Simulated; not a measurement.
Crystal: GeS2.

```
Ge S
1.0
     3.48735    0.00000    0.00000
     0.00000    3.48735    0.00000
     0.00000    0.00000   11.38043
Ge S
2 4
Cartesian
  1.7437 1.7437 0.0000
  0.0000 0.0000 5.6902
  1.7437 0.0000 1.4050
  1.7437 0.0000 7.0952
  0.0000 1.7437 4.2852
  0.0000 1.7437 9.9754
```

Measurements of this composition are mostly on another form, of space group No. 14.

| Quantity | Value |
| --- | --- |
| Program | unnamed code |
| Task | relaxation of cell and atoms |
| Functional | LDA |
| Potentials or basis | built-in PAW |
| Cutoff | 420 eV (not typed: the program's choice for these potentials) |
| k mesh | 8 × 8 × 3 |
| Occupations | fermi-dirac, width 0.05 eV |
| Spin | no spin polarisation |

At the start: volume 23.07 Å³/atom.

Q: Where does the relaxation end?

A: It ends after 7 steps and the volume is 20.75 Å³/atom (-10.0 %); space group P4_2/nmc (No. 137, to 0.05 Å).

The path:
```csv
step,energy change (eV),largest force (eV/Å),volume (Å³)
1,0.0000,0.0348,138.40
2,-0.0400,0.2892,123.81
3,-0.0876,0.0799,126.90
4,-0.0911,0.1189,125.57
5,-0.0976,0.0164,124.44
6,-0.0977,0.0004,124.50
7,-0.0958,0.0007,124.50
```

Final structure:
```
CELL_PARAMETERS angstrom
3.44880 0.00000 0.00000
0.00000 3.44880 0.00000
0.00000 0.00000 10.46712
ATOMIC_POSITIONS crystal
Ge 0.50000 0.50000 0.00000
Ge 0.00000 0.00000 0.50000
S 0.50000 0.00000 0.13513
S 0.50000 0.00000 0.63513
S 0.00000 0.50000 0.36487
S 0.00000 0.50000 0.86487
```

Caveat: the plane-wave basis is chosen anew once the cell has moved, so the energies of steps on either side of that aren't comparable; the PAW data sets come from PBE, with cores solved anew for the run's functional, which leaves a small shift of forces and pressure.

Run time: a run of the LDA cell relaxation behind this (6 atoms in its input) took 39 s on one thread of Intel Xeon at 2.3 GHz, with a peak memory of 0.45 GiB. Command: `dft run input.yaml --threads 1 --pin off --max-ram 3584MiB --backend cpu --events-out ev --progress --plain --runs-dir out`. The host was shared, so the time is rough. The program was a development build.
